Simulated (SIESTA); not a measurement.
Crystal: CaMg2Bi2.

```
Bi Ca Mg
1.0
     4.73000    0.00000    0.00000
    -2.36500    4.09630    0.00000
     0.00000    0.00000    7.68000
Bi Ca Mg
2 1 2
Direct
  0.66667 0.33333 0.75780
  0.33333 0.66667 0.24220
  0.00000 0.00000 0.00000
  0.66667 0.33333 0.37010
  0.33333 0.66667 0.62990
```

Base run:

| Property | Result |
| --- | --- |
| Program | SIESTA 5.4.2 |
| Functional | PBEsol |
| Potentials or basis | PseudoDojo 0.4 standard (PBEsol files) |
| Basis | DZP (energy shift 0.003 Ry; two zetas on semicore shells; d shell added on Ca) |
| Grid cutoff | 800 Ry |
| Energy shift | 0.003 Ry |
| k mesh | 7 × 7 × 4 |
| Occupations | fermi-dirac, width 0.05 eV |
| Spin | no spin polarisation |

Its results: band gap on the k mesh 0.43 eV, direct; pressure 0.6 GPa; largest force 0.379 eV/Å.

The run is repeated on the same cell with these changes: functional from PBEsol to LDA; potentials or basis from PseudoDojo 0.4 standard (PBEsol files) to PseudoDojo 0.4 standard (LDA files). What comes out?

Band gap on the k mesh 0.40 eV, direct; pressure -0.9 GPa; largest force 0.329 eV/Å.

Caveats: spin-orbit coupling is left out, which as a rule narrows the gap of such compounds by several tenths of an eV; the basis of atomic orbitals isn't converged, which shifts pressures, moduli and gaps.

Wall time of the runs with 5 atoms in the input: LDA band structure, 73 s; PBEsol band structure, 75 s. They ran on one thread of Intel Xeon 6975P-C (Granite Rapids). Launch command of the longer: `siesta < CaMg2Bi2.fdf > CaMg2Bi2.out 2>&1`. Each time covers all that its run computed. The hosts were shared, so the times are rough.
